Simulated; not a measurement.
TlBi2:

```xyz
3
Lattice="5.7087 0.0000 0.0000 -2.8543 4.9438 0.0000 0.0000 0.0000 3.3938" Properties=species:S:1:pos:R:3 pbc="T T T"
Bi    0.0000    3.2959    1.6969
Bi    2.8543    1.6479    1.6969
Tl    0.0000    0.0000    0.0000
```

The cell is a database's computed one.

Base run:

* Program: an electronic-structure code
* Functional: BLYP
* Potentials or basis: built-in PAW
* Cutoff: 420 eV (not typed: the program's choice for these potentials)
* k mesh: 6 × 6 × 8
* Occupations: fermi-dirac, width 0.05 eV
* Spin: no spin polarisation

Its results: band gap on the k mesh none (metal or under the smearing width); pressure 4.4 GPa.

**Question.** The run is repeated on the same cell with these changes: functional from BLYP to PBE. What comes out?

**Answer.** Band gap on the k mesh none (metal or under the smearing width); pressure 0.8 GPa.

PBE binds more tightly than BLYP, so the same cell stands under less pressure.

Caveats: spin-orbit coupling is left out, which moves the levels of the heavy elements; the PAW data sets come from PBE, with cores solved anew for the run's functional, which leaves a small shift of forces and pressure (some runs).

Wall time of the runs with 3 atoms in the input: BLYP band structure, 15 s; PBE band structure, 15 s. They ran on one thread of Intel Xeon at 2.3 GHz. The times give a sense of scale, and aren't a controlled comparison. The hosts were shared, so the times are rough. The program was a development build.
